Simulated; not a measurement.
A run of the program:

input.yaml

```yaml
crystal:
  lattice:
    - [1.946, 1.1235236238, 6.5446666667]
    - [-1.946, 1.1235236238, 6.5446666667]
    - [0.0, -2.2470472477, 6.5446666667]
  atoms:
    - { symbol: I, position: [0.75, 0.75, 0.75] }
    - { symbol: I, position: [0.25, 0.25, 0.25] }
    - { symbol: Ni, position: [0.0, 0.0, 0.0], spin: 1.0 }
kpoints:
  mp_grid: { grid: [8, 8, 8] }
  band_path:
    path:
      - [0.0, 0.0, 0.0]
      - [0.5, 0.0, 0.0]
      - [0.5, 0.1863137503, -0.1863137503]
    npoints: 8
scf:
  occupations: { method: fermi_dirac, width: 0.05 }
hamiltonian:
  xc: pbesol
  pseudopotentials:
    kind: all_electron
    lapw: { basis_error: 0.002 }
    relativity: none
magnetization:
  spin_polarized: true
output:
  forces: true
  stress: true
  eigenvalues: true
```

Potentials or basis: all-electron LAPW, non-relativistic.

The run is started by

```console
$ dft run input.yaml --threads 4 --pin off --max-ram 12288MiB --backend cpu --events-out ev --progress --plain --runs-dir out
```

Hardware: 4 threads of Arm Neoverse V1, with other jobs on the host.

Q: Estimate the wall time of this run.

A: Wall time 33 s on 4 threads of Arm Neoverse V1, with other jobs on the host, peak memory 0.77 GiB. Counts: scf iterations 15, plane waves 669, k points 65, bands 42.
